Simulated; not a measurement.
## Magnetic orders of NiPt

These are results of DFT r2SCAN, scalar-relativistic, plane waves, PAW, not measurements.

```
Ni Pt
1.0
     2.70994    0.00000    0.00000
     0.00000    2.70994    0.00000
     0.00000    0.00000    3.57832
Ni Pt
1 1
Direct
  0.50000 0.50000 0.50000
  0.00000 0.00000 0.00000
```

```json
{
  "plane-wave cutoff": "500 eV",
  "Γ-centred k-mesh": "16×16×12",
  "occupation rule": "Gaussian smearing, 0.1 eV",
  "list of starting moments (μB, in atom order)": "2 1",
  "check for lower electronic states after the SCF": "off"
}
```

All runs keep this geometry, which isn't relaxed for the lowest state (largest force there 0.000 eV/Å, pressure -0.4 GPa) and needn't be a stable compound; relaxing each order can shift differences of a few meV. Signs run over the atoms with starting moments. Spin–orbit coupling is left out, which for heavy magnetic ions can matter as much as these differences. r2SCAN tends to overstate moments in metals, so a weak moment here may be absent in the real material. Site moments are spin moments in atom-centred spheres that scale with the neighbour distance. The states are those that the runs reached from these starts; a lower one can exist.

Task: Starts tried: no spin; ferromagnetic; ferrimagnetic in the cell, signs +-. Which state comes out lowest, and what are the moments?

Result: The lowest state is ferromagnetic, reached from the start “ferromagnetic” and the start “ferrimagnetic in the cell, signs +-”, with site moments (μB) Ni +0.96, Pt +0.39.

```csv
start,ends,energy above lowest (meV/atom),site moments (μB),gap on mesh (eV),P (GPa)
no spin,non-magnetic,71.3,none over 0.05,metal,-4.0
ferromagnetic,ferromagnetic,0.00,"Ni +0.96, Pt +0.39",metal,-0.4
"ferrimagnetic in the cell, signs +-",ferromagnetic,0.00,"Ni +0.96, Pt +0.39",metal,-0.4
```

Cost: 3 runs of about 3.6 core-minutes in all, on Arm Neoverse V2 (shared hosts).